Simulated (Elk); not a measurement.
Write the native input for Elk 11.2.3 (patched build) that does the following.

```
Task                : band structure
Functional          : LDA
Potentials or basis : APW+lo
rgkmax              : 8
k mesh              : 7 × 7 × 4
Occupations         : fermi-dirac, width 0.05 eV
Spin                : no spin polarisation
Band path           : G-M-K-G-A-L-H-A
tasks               : [0, 21]
Muffin-tin radii    : Se 2.22, Cd 2.4 bohr
gmaxvr              : 14
lmaxapw             : 10
lmaxo               : 10
nrmtscf             : 1.5
nempty              : 8
epspot              : 1e-06
epsengy             : 1e-05
maxscl              : 120
tforce              : yes
```

CdSe (Cadmoselite):

```
Cd Se
1.0
     4.30000    0.00000    0.00000
    -2.15000    3.72391    0.00000
     0.00000    0.00000    7.02000
Cd Se
2 2
Direct
  0.66667 0.33333 0.50000
  0.33333 0.66667 0.00000
  0.66667 0.33333 0.88500
  0.33333 0.66667 0.38500
```

The input as run:

elk.in

```
tasks
  0
  21

xctype
  3

rgkmax
  8.0

gmaxvr
  14.0

lmaxapw
  10

lmaxo
  10

nrmtscf
  1.5

nempty
  8

epspot
  1e-06

epsengy
  1e-05

maxscl
  120

stype
  3

swidth
  0.001837466

tforce
  .true.

plot1d
  8 80
  0.0 0.0 0.0
  0.5 0.0 0.0
  0.3333333333 0.3333333333 0.0
  0.0 0.0 0.0
  0.0 0.0 0.5
  0.5 0.0 0.5
  0.3333333333 0.3333333333 0.5
  0.0 0.0 0.5

sppath
  './'

avec
  8.12582233589 0.00000000000 0.00000000000
  -4.06291116795 7.03716856957 0.00000000000
  0.00000000000 0.00000000000 13.26587739487

atoms
  2
  'Cd.in'
  2
  0.6666666667 0.3333333333 0.5000000000   0.000 0.000 0.000
  0.3333333333 0.6666666667 0.0000000000   0.000 0.000 0.000
  'Se.in'
  2
  0.6666666667 0.3333333333 0.8850000000   0.000 0.000 0.000
  0.3333333333 0.6666666667 0.3850000000   0.000 0.000 0.000

ngridk
  7 7 4
```

Cd.in

```
 'Cd'                                       : spsymb
 'cadmium'                                  : spname
  -48.0000                                  : spzn
   204912.7176                              : spmass
  0.288675E-06    2.4000    41.8471    600    : rminsp, rmt, rmaxsp, nrmt
  15                                        : nstsp
   1   0   1   2.00000  T                   : nsp, lsp, ksp, occsp, spcore
   2   0   1   2.00000  T
   2   1   1   2.00000  T
   2   1   2   4.00000  T
   3   0   1   2.00000  T
   3   1   1   2.00000  T
   3   1   2   4.00000  T
   3   2   2   4.00000  T
   3   2   3   6.00000  T
   4   0   1   2.00000  T
   4   1   1   2.00000  F
   4   1   2   4.00000  F
   4   2   2   4.00000  F
   4   2   3   6.00000  F
   5   0   1   2.00000  F
   1                                        : apword
    0.1500   0  F                           : apwe0, apwdm, apwve
   0                                        : nlx
   5                                        : nlorb
   0   2                                    : lorbl, lorbord
    0.1500   0  F                           : lorbe0, lorbdm, lorbve
    0.1500   1  F
   1   2                                    : lorbl, lorbord
    0.1500   0  F                           : lorbe0, lorbdm, lorbve
    0.1500   1  F
   2   2                                    : lorbl, lorbord
    0.1500   0  F                           : lorbe0, lorbdm, lorbve
    0.1500   1  F
   1   2                                    : lorbl, lorbord
    0.1500   0  F                           : lorbe0, lorbdm, lorbve
   -2.3934   0  T
   2   2                                    : lorbl, lorbord
    0.1500   0  F                           : lorbe0, lorbdm, lorbve
   -0.4270   0  T
```

Se.in

```
 'Se'                                       : spsymb
 'selenium'                                 : spname
  -34.0000                                  : spzn
   143935.2749                              : spmass
  0.342997E-06    2.2200    37.1314    500    : rminsp, rmt, rmaxsp, nrmt
  12                                        : nstsp
   1   0   1   2.00000  T                   : nsp, lsp, ksp, occsp, spcore
   2   0   1   2.00000  T
   2   1   1   2.00000  T
   2   1   2   4.00000  T
   3   0   1   2.00000  T
   3   1   1   2.00000  T
   3   1   2   4.00000  T
   3   2   2   4.00000  F
   3   2   3   6.00000  F
   4   0   1   2.00000  F
   4   1   1   2.00000  F
   4   1   2   2.00000  F
   1                                        : apword
    0.1500   0  F                           : apwe0, apwdm, apwve
   0                                        : nlx
   5                                        : nlorb
   0   2                                    : lorbl, lorbord
    0.1500   0  F                           : lorbe0, lorbdm, lorbve
    0.1500   1  F
   1   2                                    : lorbl, lorbord
    0.1500   0  F                           : lorbe0, lorbdm, lorbve
    0.1500   1  F
   2   2                                    : lorbl, lorbord
    0.1500   0  F                           : lorbe0, lorbdm, lorbve
    0.1500   1  F
   2   2                                    : lorbl, lorbord
    0.1500   0  F                           : lorbe0, lorbdm, lorbve
   -1.9444   0  T
   0   2                                    : lorbl, lorbord
    0.1500   0  F                           : lorbe0, lorbdm, lorbve
   -0.6402   0  T
```

Potentials or basis: APW+lo.

The run is started by

```console
$ OMP_NUM_THREADS=4 elk
```

It gave:

The largest force is 0.260 eV/Å. The band gap on the k mesh is 0.43 eV, direct and the band gap along the path is 0.43 eV, direct.

Caveat: some core charge leaks from the spheres.

Wall time 90 s on 4 threads of Arm Neoverse V2, with other jobs on the host, peak memory 0.47 GiB.
